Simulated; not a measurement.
# EuZn2P2: the effect of functional

EuZn2P2:

```
Eu Zn P
1.0
     4.06419    0.00000    0.00000
    -2.03209    3.51969    0.00000
     0.00000    0.00000    6.91073
Eu Zn P
1 2 2
Direct
  0.00000 0.00000 0.00000
  0.33333 0.66667 0.63406
  0.66667 0.33333 0.36594
  0.33333 0.66667 0.27023
  0.66667 0.33333 0.72977
```

The cell is a database's computed one.

Alike in all runs:

* Program: an electronic-structure code
* Task: band structure
* Potentials or basis: all-electron LAPW, scalar-relativistic
* Basis error allowed: 0.002 eV/atom
* k mesh: 8 × 8 × 4
* Occupations: fermi-dirac, width 0.05 eV
* Spin: collinear spin, ferromagnetic start
* Starting moments: [7.0, 0.0, 0.0, 0.0, 0.0] μB

**Question.** One run gave: pressure -5.6 GPa; moment 6.99 μB; largest force 0.06 eV/Å. Which functional did it use?
A. LDA
B. r2SCAN
C. PBEsol

**Answer.** A.

```csv
functional,cutoff,pressure (GPa),moment (μB),largest force (eV/Å)
PBEsol,235 eV (chosen from the basis error),-3.1,6.99,0.13
LDA,235 eV (chosen from the basis error),-5.6,6.99,0.06
r2SCAN,234 eV (chosen from the basis error),-0.3,7.00,0.02
```

Caveats: an open f shell can end in a state above the lowest; a cell with one magnetic atom can't hold antiferromagnetic order, which such compounds often take.

Wall time of the runs with 5 atoms in the input: PBEsol band structure, 78 s; LDA band structure, 81 s; r2SCAN band structure, 1.7 min. They ran on 4 threads of Intel Xeon at 2.5 GHz (Skylake/Cascade Lake). Each time covers all that its run computed. The hosts were shared, and the program was a development build.
